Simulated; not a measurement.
# ZrS2: pressure against volume

An exercise on one series of results from a longer session: the logs are not shown, and one member is left open.

Computed with an electronic-structure code (DFT PBE, scalar-relativistic, unless a step's input says otherwise).

## The starting structure

It takes space group P-3m1 (No. 164, trigonal). The conventional cell has a = 3.630 Å, b = 3.630 Å, c = 5.850 Å, α = 90.00°, β = 90.00°, γ = 120.00°. Zr (site symmetry -3m) is surrounded by 6 S at 2.55 Å. S (site symmetry 3m) is surrounded by 3 Zr at 2.55 Å.

As a file:

```cif
data_structure
_symmetry_space_group_name_H-M 'P-3m1'
_symmetry_Int_Tables_number 164
_cell_length_a 3.6300
_cell_length_b 3.6300
_cell_length_c 5.8500
_cell_angle_alpha 90.000
_cell_angle_beta 90.000
_cell_angle_gamma 120.000
_cell_volume 66.76
loop_
_atom_site_label
_atom_site_type_symbol
_atom_site_symmetry_multiplicity
_atom_site_Wyckoff_symbol
_atom_site_fract_x
_atom_site_fract_y
_atom_site_fract_z
_atom_site_occupancy
Zr1 Zr 1 a 0.00000 0.00000 0.00000 1
S1 S 2 d 0.33333 0.66667 0.24920 1
```

The file gives the conventional cell by its symmetry; the runs use the cell typed in the input.

Atoms are numbered in the order of the input: Zr1, S2, S3.

The first run:

input.yaml reads:

```yaml
crystal:
  lattice:
    - [3.5558966348, 0.0, 0.0]
    - [-1.7779483174, 3.0794968189, 0.0]
    - [0.0, 0.0, 5.730578736]
  atoms:
    - { symbol: Zr, position: [0.0, 0.0, 0.0] }
    - { symbol: S, position: [0.3333333333, 0.6666666667, 0.2492] }
    - { symbol: S, position: [0.6666666667, 0.3333333333, 0.7508] }
kpoints:
  mp_grid: { grid: [10, 10, 5] }
  band_path:
    path:
      - [0.0, 0.0, 0.0]
      - [0.5, 0.0, 0.0]
      - [0.3333333333, 0.3333333333, 0.0]
      - [0.0, 0.0, 0.0]
      - [0.0, 0.0, 0.5]
      - [0.5, 0.0, 0.5]
      - [0.3333333333, 0.3333333333, 0.5]
      - [0.0, 0.0, 0.5]
      - [0.5, 0.0, 0.5]
    npoints: 5
scf:
  occupations: { method: fermi_dirac, width: 0.01 }
hamiltonian:
  xc: pbe
  pseudopotentials: { kind: all_electron, lapw: { basis_error: 0.001 } }
output:
  forces: true
  stress: true
  eigenvalues: true
```

The run is started by

```bash
$ dft run input.yaml --threads 1 --pin off --max-ram 4096MiB --backend cpu --events-out ev --progress --plain --runs-dir out
```

Among the steps run: Volume × 0.94, LAPW; Volume × 0.94, PAW; Volume × 0.94, crystal datasets; Volume × 0.98, LAPW; Volume × 0.98, PAW; Volume × 0.98, crystal datasets; Volume × 1.01, LAPW; Volume × 1.01, PAW; Volume × 1.01, crystal datasets; Volume × 1.04, LAPW; Volume × 1.04, PAW; Volume × 1.04, crystal datasets.

One table of the session follows, with a row left open; its other results are not shown here.

| method | volume (Å³/atom) | pressure (GPa) | gap on the k mesh (eV) | largest force (eV/Å) |
| --- | --- | --- | --- | --- |
| LAPW | 20.917 | 10.25 | 0.77 | 0.894 |
| LAPW | 21.807 | 5.20 | 0.82 | 0.343 |
| LAPW | 22.475 | 2.02 | 0.85 | 0.021 |
| LAPW | 23.143 | -0.73 | 0.87 | 0.348 |
| PAW | 20.917 | 10.23 | 0.77 | 0.892 |
| PAW | 21.807 | ? | ? | ? |
| PAW | 22.475 | 2.00 | 0.84 | 0.023 |
| PAW | 23.143 | -0.75 | 0.87 | 0.350 |
| crystal datasets | 20.917 | 10.25 | 0.77 | 0.894 |
| crystal datasets | 21.807 | 5.20 | 0.82 | 0.343 |
| crystal datasets | 22.475 | 2.02 | 0.85 | 0.021 |
| crystal datasets | 23.143 | -0.73 | 0.87 | 0.348 |

Estimate the missing values for PAW, 21.807.

As computed: pressure (GPa): 5.18; gap on the k mesh (eV): 0.82; largest force (eV/Å): 0.341. In the column «pressure (GPa)» it lies between crystal datasets, 22.475 (2.02) and LAPW, 21.807 (5.20).

Caveats from the session: Shape and positions are held, so a fully relaxed modulus can be lower. These are semilocal Kohn-Sham gaps, which aren't the measured quantity. Warnings in the runs' records: gradients without spin orbit, crystal datasets made.

Run times: 12 timed runs behind this (inputs of 3 atoms) took 3.6 to 27 s of wall time each (median 8.9 s), on one thread of Intel Xeon Platinum 8488C (Sapphire Rapids). The hosts were shared, and the program was a development build.
